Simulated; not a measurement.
Runs of the program on ThS. It takes space group Fm-3m (No. 225, cubic). The conventional cell has a = 5.682 Å, b = 5.682 Å, c = 5.682 Å, α = 90.00°, β = 90.00°, γ = 90.00°. Around Th (site symmetry m-3m) lie 6 S at 2.84 Å. Around S (site symmetry m-3m) lie 6 Th at 2.84 Å.

| task | level | spin | cell | k mesh | cutoff (eV) | points for each segment of the path | gap on the mesh (eV) | pressure (GPa) |
| --- | --- | --- | --- | --- | --- | --- | --- | --- |
| band structure | PBE | off | as given | 8 × 8 × 8 | 420 | 14 | none | (a) |
| band structure | r2SCAN | off | as given | 6 × 6 × 6 | 500 | 14 | none | 3.2 |
| band structure | RPBE | off | as given | 8 × 8 × 8 | 420 | 14 | none | 4.3 |
| band structure | revPBE | off | as given | 8 × 8 × 8 | 420 | 14 | none | (b) |
| relaxation of cell and atoms | r2SCAN+rVV10 | off | relaxed | 8 × 8 × 8 | 500 | - | none | 0.0 |
| band structure | r2SCAN | SOC, no magnetisation | as given | 6 × 6 × 6 | 500 | 14 | none | 2.9 |
| band structure | LDA | off | as given | 8 × 8 × 8 | 420 | 14 | none | -3.6 |
| band structure | PBEsol | off | as given | 8 × 8 × 8 | 420 | 14 | none | -1.8 |

Alike in all rows: potentials or basis built-in PAW; smearing fermi-dirac 0.05 eV.

Task: Fill in the values left out.

Result: (a) 2.4; (b) 3.7.

Caveats: spin-orbit coupling is left out, which moves the levels of the heavy elements (some runs); the PAW data sets come from PBE, with cores solved anew for the run's functional, which leaves a small shift of forces and pressure (some runs); the magnetic or orbital state may not be the lowest (some runs); the plane-wave basis is chosen anew once the cell has moved, so the energies of steps on either side of that aren't comparable (some runs); pairwise dispersion overbinds metals, which lowers pressure and volume (some runs).

A k mesh can miss the band edges, and rows without SOC leave out spin-orbit coupling on Th.

A gap of «none» marks a metal or a gap under the smearing width.

Timing: 8 timed runs behind this (inputs of 2 atoms) took 1.6 to 37 s of wall time each (median 2.1 s), on 2 threads of Arm Neoverse V2. Among them: PBE band structure, 1.6 s; revPBE band structure, 1.7 s; LDA band structure, 1.7 s; RPBE band structure, 2.5 s; r2SCAN band structure, 2.8 s; r2SCAN band structure with spin-orbit coupling, 37 s. Launch command: `dft run input.yaml --threads 2 --pin off --max-ram 5632MiB --backend cpu --events-out ev --progress --plain --runs-dir out`. This isn't a like-for-like benchmark. The hosts were shared, and the program was a development build.
